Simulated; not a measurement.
Crystal: Al2O3.

```xyz
10
Lattice="4.4335 -2.8699 0.0000 4.4335 2.8699 0.0000 -2.1886 0.0000 4.6579" Properties=species:S:1:pos:R:3 pbc="T T T"
Al    6.4838    0.5316    1.9514
Al    0.1946   -0.5316    2.7064
Al    5.3895   -0.5316    4.2804
Al    1.2889    0.5316    0.3775
O     1.7649   -0.6086    1.6533
O     3.8863   -2.6251    1.1645
O     6.0078   -0.6086    0.6756
O     4.9135    0.6086    3.0045
O     2.7921    2.6251    3.4934
O     0.6706    0.6086    3.9822
```

The cell comes from a database or a generator and needn't be the stable form of this composition.

Base run:

```yaml
Program: an electronic-structure code
Functional: PBEsol
Potentials_or_basis: built-in PAW
Cutoff: "420 eV (not typed: the program's choice for these potentials)"
k_mesh: 6 × 6 × 6
Occupations: fermi-dirac, width 0.05 eV
Spin: no spin polarisation
```

Its results: band gap on the k mesh 4.48 eV, direct; pressure -2.6 GPa; largest force 0.124 eV/Å.

Problem. The run is repeated on the same cell with these changes: functional from PBEsol to PBE; cutoff from 420 eV (not typed: the program's choice for these potentials) to 800 eV. What comes out?

Solution. Band gap on the k mesh 4.60 eV, direct; pressure 0.7 GPa; largest force 0.048 eV/Å.

PBE binds less tightly than PBEsol, so the same cell stands under more pressure.

Caveats: the PAW data sets come from PBE, with cores solved anew for the run's functional, which leaves a small shift of forces and pressure (some runs).

Wall time of the runs with 10 atoms in the input: PBEsol band structure, 16 s; PBE single point, 16 s. They ran on 4 threads of Arm Neoverse V1. Launch command: `dft run input.yaml --threads 4 --pin off --max-ram 11264MiB --backend cpu --events-out ev --progress --plain --runs-dir out`. The times give a sense of scale, and aren't a controlled comparison. The hosts were shared with other jobs. The program was a development build.
